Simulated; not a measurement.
Input and command of a calculation (plane waves; scalar-relativistic PAW potentials unless the input names others):

```yaml
crystal:
  lattice:
    - [1.9994999444, 1.154411831, 7.0868181652]
    - [-1.9994999444, 1.154411831, 7.0868181652]
    - [0.0, -2.3088236624, 7.0868181651]
  atoms:
    - { symbol: In, position: [0.5007126257, 0.5007126257, 0.5007126257] }
    - { symbol: Ga, position: [6.39492e-05, 6.39492e-05, 6.39492e-05] }
    - { symbol: P, position: [0.11936314, 0.11936314, 0.11936314] }
    - { symbol: P, position: [0.629859285, 0.629859285, 0.629859285] }
basis:
  ecutwfc: 420
kpoints:
  mp_grid: { grid: [12, 12, 12] }
hamiltonian:
  xc: pbesol
  dispersion: d3bj
scf:
  occupations: { method: gaussian, width: 0.05 }
output:
  forces: true
  eigenvalues: true
  stress: true
```

```bash
dft run input.yaml --threads 2 --pin off --max-ram 5120MiB --backend cpu --events-out ev --progress --plain --runs-dir out
```

Abridged log:
```
Basis set: ecut = 420 eV, 1943 PW (Γ), FFT grids on a1−a3, a2−a3, a3, exchange–correlation on 54×54×100 points (8 copies of the dense FFT grid, shifted against one another)
Bands: 22, of which v1, the nominal top of the filled ones, is band 18 counted from 1 (17 counted from 0)
Symmetry: 6 space group operations
k-points: 189 of 1728 (time reversal used)
SCF iter   1: F=—  HF=-10750.611390 eV  |F-HF|=—  |Δ(HF+E_count)|=         —  Δρ=4.77e-3  dr2=4.42e-2  ethr=1.77e-3  ⟨swp⟩=6.5  Hψ=21719  notcnv=0
SCF iter   2: F=—  HF=-10750.596777 eV  |F-HF|=—  |Δ(HF+E_count)|=   1.46e-2  Δρ=2.13e-3  dr2=7.49e-3  ethr=1.23e-4  ⟨swp⟩=2.0  Hψ=7108  notcnv=0
SCF iter   3: F=—  HF=-10750.595156 eV  |F-HF|=—  |Δ(HF+E_count)|=   1.62e-3  Δρ=6.62e-4  dr2=5.54e-4  ethr=2.08e-5  ⟨swp⟩=2.8  Hψ=7408  notcnv=0
SCF iter   4: F=—  HF=-10750.595135 eV  |F-HF|=—  |Δ(HF+E_count)|=   2.10e-5  Δρ=3.18e-4  dr2=1.59e-4  ethr=1.54e-6  ⟨swp⟩=2.0  Hψ=7548  notcnv=0
SCF iter   5: F=—  HF=-10750.595159 eV  |F-HF|=—  |Δ(HF+E_count)|=   2.40e-5  Δρ=1.16e-4  dr2=1.89e-5  ethr=4.43e-7  ⟨swp⟩=2.0  Hψ=7612  notcnv=0
SCF iter   6: F=—  HF=-10750.595171 eV  |F-HF|=—  |Δ(HF+E_count)|=   1.27e-5  Δρ=4.09e-5  dr2=2.05e-6  ethr=5.25e-8  ⟨swp⟩=2.0  Hψ=7649  notcnv=0
SCF iter   7: F=—  HF=-10750.595174 eV  |F-HF|=—  |Δ(HF+E_count)|=   2.74e-6  Δρ=1.12e-5  dr2=2.08e-7  ethr=5.70e-9  ⟨swp⟩=2.0  Hψ=7630  notcnv=0
SCF iter   8: F=-10750.595174 eV  HF=-10750.595174 eV  |F-HF|=4.01e-9  |Δ(HF+E_count)|=   1.30e-7  Δρ=2.98e-6  dr2=1.32e-8  ethr=2.78e-10  ⟨swp⟩=7.3  Hψ=19324  notcnv=0
SCF 1 converged in 8 iterations: F = -10750.595174 eV  dr2 = 1.32e-8
SCF converged after 8 iterations
Free energy (F): -10750.595174 eV
Harris-Foulkes:  -10750.595174 eV  (|F-HF|=4.01e-9)
Internal energy: -10750.595127 eV  (E = F + TS)
E sigma→0 (E₀):  -10750.595151 eV
Entropy (-TS):   -0.000047 eV (-0.012 meV/atom)
Fermi energy:    6.288794 eV
  E_disp       = -1.072317  (pairwise vdW)
--- Forces (eV/Å), atoms counted from 1 ---
  atom   1  In     0.00000000     0.00000000     0.22792184
  atom   2  Ga     0.00000000     0.00000000     0.35674165
  atom   3  P      0.00000000     0.00000000    -0.29386729
  atom   4  P      0.00000000     0.00000000    -0.29076379
--- Stress (GPa, compression-positive) ---
       -3.309394       0.000000       0.000000
        0.000000      -3.309394       0.000000
        0.000000       0.000000     -11.679828
  P = ⅓ Tr σ = -6.0995 GPa (-60.995 kbar)
```

Apart from outputs and empty bands, the input differs from a reference run on usual settings in hamiltonian.dispersion: not typed → "d3bj". The reference, at the same geometry (not necessarily relaxed), gave pressure -4.35 GPa, largest force 0.359 eV/Å, gap on the mesh 0.06 eV. This run converged in 8 SCF iterations (reference: 8) with an energy at zero smearing 268 meV/atom below the reference's (the Hamiltonian itself differs), pressure -6.10 GPa, largest force 0.357 eV/Å, gap on the mesh 0.06 eV.

Time: 38 s on 2 threads of Intel(R) Xeon(R) Processor @ 2.50GHz (Skylake/Cascade Lake), with other jobs on the host, peak memory 0.63 GiB.